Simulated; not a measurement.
# How far is PAW off for InHg?

```yaml
crystal:
  lattice:
    - [1.78600, 1.03115, 4.38933]
    - [-1.78600, 1.03115, 4.38933]
    - [0.00000, -2.06230, 4.38933]
  atoms:
    - { symbol: In, position: [0.50000, 0.50000, 0.50000] }
    - { symbol: Hg, position: [0.00000, 0.00000, 0.00000] }
```

Atoms are numbered in the order listed.

The cell is COD entry 2106113, as deposited and not checked against the literature; nothing was relaxed.

Spin–orbit coupling is left out, though it moves levels of the heavy atoms by tenths of an eV or more.

All numbers are computed: DFT, PBEsol, PAW with the program's default frozen-core files, scalar-relativistic; DFT, PBEsol, all-electron PAW with datasets made for the crystal, scalar-relativistic; DFT, PBEsol, all-electron LAPW, scalar-relativistic.

For PAW: a Γ-centred 11×11×11 k mesh, Fermi–Dirac smearing of 0.05 eV, cutoff 420 eV, no spin polarisation; the PAW files were made with PBE, and the program remakes their frozen cores for this functional. The crystal-made all-electron datasets (AE datasets) take a cutoff of 260 eV at this cell. LAPW targets a basis error of 1 meV/atom. The runs share mesh, smearing and spin set-up. Plane-wave (PAW) pressures include the program's estimate of the Pulay term.

Stress and pressure are positive in compression.

Spin–orbit coupling is left out, which moves gradients at and beside heavy atoms by some per cent and at worst by a factor of two.

In a metal, gradients converge slowly with the k mesh: the values move by tens of per cent from one mesh to another, at times in sign, so only the comparison on one mesh counts.

Levels count from the Fermi level.

| quantity | PAW | AE datasets | LAPW |
| --- | --- | --- | --- |
| pressure (GPa) | 0.52 | 0.53 | 0.53 |
| stress xx (GPa) | 0.61 | 0.61 | 0.62 |
| stress zz (GPa) | 0.34 | 0.36 | 0.36 |
| highest filled level at S0 (eV) | -1.767 | -1.767 | -1.767 |
| lowest empty level at S0 (eV) | 0.503 | 0.503 | 0.503 |
| highest filled level at T (eV) | -6.894 | -6.893 | -6.893 |
| lowest empty level at T (eV) | 7.711 | 7.712 | 7.712 |
| highest filled level at Γ (eV) | -1.103 | -1.103 | -1.103 |
| lowest empty level at Γ (eV) | 0.451 | 0.451 | 0.451 |
| field gradient Vzz at In1 (10²¹ V/m²) | -6.29 | -6.33 | – |
| field gradient Vzz at Hg2 (10²¹ V/m²) | -16.03 | -15.89 | – |

PAW's pressure differs from the LAPW value by about 0.01 GPa or less.

Run times: 3 timed runs behind this (inputs of 2 atoms) needed 21 to 62 s of wall time each, on one thread of Arm Neoverse V2. Launch command: `dft run input.yaml --threads 1 --pin off --max-ram 3072MiB --backend cpu --events-out ev --progress --plain --runs-dir out`. The hosts were shared with other jobs. The program was a development build.
